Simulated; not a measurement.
Starting structure, 1 NF3 a cell, upright, over a bridge Ga-Ga site (GaAs, F-43m (No. 216), (1 1 0) face):

```
CELL_PARAMETERS angstrom
8.02671 0.00000 0.00000
0.00000 5.67574 0.00000
0.00000 0.00000 27.43690
ATOMIC_POSITIONS crystal
Ga 0.25000 0.50000 0.33770
Ga 0.75000 0.50000 0.33770
As 0.50000 0.25000 0.33770
As 0.00000 0.25000 0.33770
Ga 0.50000 0.00000 0.41084
Ga 0.00000 0.00000 0.41084
As 0.75000 0.75000 0.41084
As 0.25000 0.75000 0.41084
Ga 0.75000 0.51141 0.48626
Ga 0.25000 0.51141 0.48626
As 0.00000 0.25776 0.48293
As 0.50000 0.25776 0.48293
Ga 0.00000 0.93040 0.54066
Ga 0.50000 0.93040 0.54066
As 0.25000 0.71883 0.56637
As 0.75000 0.71883 0.56637
H 0.25000 0.66207 0.29113
H 0.75000 0.66207 0.29113
H 0.50000 0.09232 0.29306
H 0.00000 0.09232 0.29306
F 0.95206 0.13474 0.66729
N 0.86304 0.93457 0.67280
F 0.77651 0.95721 0.71475
F 0.75000 0.93040 0.63635
```

All numbers below come from DFT PBE+D3(BJ), scalar-relativistic, plane waves, PAW. Cutoff 420 eV; k points 2×3×1 on the computed 24-atom cell (Γ-centred); Gaussian smearing, width 0.05 eV; no spin polarisation. The cell repeats along c with a dipole correction in the vacuum.

Atoms 1, 2, 3, 4, 5, 6, 7, 8 (counted from 1) are held. The cell is fixed. Force threshold 0.04 eV/Å.

```
step E − E_final (eV) largest force (eV/Å)
   1             1.150                 3.475
   2             0.425                 0.706
   3             0.234                 0.257
   4             0.156                 0.209
   5             0.109                 0.329
   6             0.073                 0.162
   7             0.055                 0.241
   8             0.044                 0.263
   9             0.038                 0.223
  10             0.032                 0.161
  11             0.025                 0.174
  12             0.021                 0.267
  13             0.017                 0.146
  14             0.011                 0.027
  15             0.011                 0.027
  16             0.008                 0.025
  17             0.005                 0.054
  18             0.004                 0.083
  19             0.003                 0.090
  20             0.002                 0.082
  21             0.001                 0.102
  22             0.001                 0.077
  23             0.000                 0.025
  24             0.000                 0.025
  25             0.000                 0.025
```

**Question.** What is the final structure?

**Answer.**
```yaml
crystal:
  lattice:
    - [8.02671, 0.00000, 0.00000]
    - [0.00000, 5.67574, 0.00000]
    - [0.00000, 0.00000, 27.43690]
  atoms:
    - { symbol: Ga, position: [0.25000, 0.50000, 0.33770] }
    - { symbol: Ga, position: [0.75000, 0.50000, 0.33770] }
    - { symbol: As, position: [0.50000, 0.25000, 0.33770] }
    - { symbol: As, position: [0.00000, 0.25000, 0.33770] }
    - { symbol: Ga, position: [0.50000, 0.00000, 0.41084] }
    - { symbol: Ga, position: [0.00000, 0.00000, 0.41084] }
    - { symbol: As, position: [0.75000, 0.75000, 0.41084] }
    - { symbol: As, position: [0.25000, 0.75000, 0.41084] }
    - { symbol: Ga, position: [0.74988, 0.51173, 0.48632] }
    - { symbol: Ga, position: [0.24999, 0.51172, 0.48628] }
    - { symbol: As, position: [0.99997, 0.25805, 0.48290] }
    - { symbol: As, position: [0.49985, 0.25811, 0.48291] }
    - { symbol: Ga, position: [0.00005, 0.93104, 0.54057] }
    - { symbol: Ga, position: [0.49968, 0.93101, 0.54053] }
    - { symbol: As, position: [0.24989, 0.71919, 0.56626] }
    - { symbol: As, position: [0.74956, 0.71997, 0.56620] }
    - { symbol: H, position: [0.25006, 0.66259, 0.29122] }
    - { symbol: H, position: [0.74992, 0.66260, 0.29122] }
    - { symbol: H, position: [0.49999, 0.09202, 0.29311] }
    - { symbol: H, position: [0.00002, 0.09224, 0.29307] }
    - { symbol: F, position: [0.00612, 0.24887, 0.63254] }
    - { symbol: N, position: [0.91581, 0.13391, 0.66994] }
    - { symbol: F, position: [0.97286, 0.25217, 0.71117] }
    - { symbol: F, position: [0.75721, 0.22991, 0.66398] }
```

The end is the local minimum or symmetric point that this start leads to. The slab is only 6.0 Å thick, so the energy isn't converged with thickness.

Cost: 1 run of about 39 core-minutes, on Intel Xeon Platinum 8259CL (Skylake/Cascade Lake) (shared hosts).